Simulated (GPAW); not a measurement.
**BaIrO3 in GPAW: convergence with convergence criteria**

Crystal: BaIrO3.

```
Ir Ba O
1.0
     4.10090    0.00000    0.00000
     0.00000    4.10090    0.00000
     0.00000    0.00000    4.10090
Ir Ba O
1 1 3
Direct
  0.00000 0.00000 0.00000
  0.50000 0.50000 0.50000
  0.00000 0.00000 0.50000
  0.00000 0.50000 0.00000
  0.50000 0.00000 0.00000
```

Measurements of this composition are mostly on another form, of space group No. 12.

* Program: GPAW 26.7.0
* Task: convergence study
* Functional: LDA
* Potentials or basis: the program's PAW data sets (release 1.2.1) made for this functional
* Cutoff: 800 eV
* Basis: pw
* k mesh: 5 × 5 × 5
* Occupations: fermi-dirac, width 0.05 eV
* Spin: no spin polarisation

These are the settings of the first run; the series varies convergence criteria, with any setting tied to it.

Hardware: 1 thread of Arm Neoverse V1, with other jobs on the host.

Question: The values tried are density=0.001 energy=0.01 eigenstates=0.0001, default, density=1e-05 energy=1e-05, density=1e-05 forces=0.0001, density=1e-06 energy=1e-06 eigenstates=1e-10, loosest first. From which on does the pressure stay within 0.1 GPa of the tightest run that finished?

Answer: From default on.

| convergence criteria | energy less the tightest run, at zero smearing (meV/atom) | pressure (GPa) | SCF cycles | CPU time (s) | peak memory (GiB) |
| --- | --- | --- | --- | --- | --- |
| density=0.001 energy=0.01 eigenstates=0.0001 | 0.02 | -16.54 | 7 | 20 | 0.2 |
| default | 0.00 | -16.43 | 9 | 25 | 0.2 |
| density=1e-05 energy=1e-05 | 0.00 | -16.42 | 10 | 27 | 0.2 |
| density=1e-05 forces=0.0001 | 0.00 | -16.42 | 11 | 28 | 0.2 |
| density=1e-06 energy=1e-06 eigenstates=1e-10 | 0.00 | -16.42 | 12 | 32 | 0.2 |

Against the tightest run, the energy stays within 1 meV/atom from density=0.001 energy=0.01 eigenstates=0.0001 on. The tightest run that finished is the yardstick and may itself not be fully converged.

Caveat, for the tightest run too: so large a pressure means that the cell lies far from this level's equilibrium, or that cutoff or potentials fall short; an odd number of electrons without spin polarisation forces a metal; a magnetic or distorted state may lie lower. The run has no spin-orbit coupling, so splittings on Ba, Ir are missing.
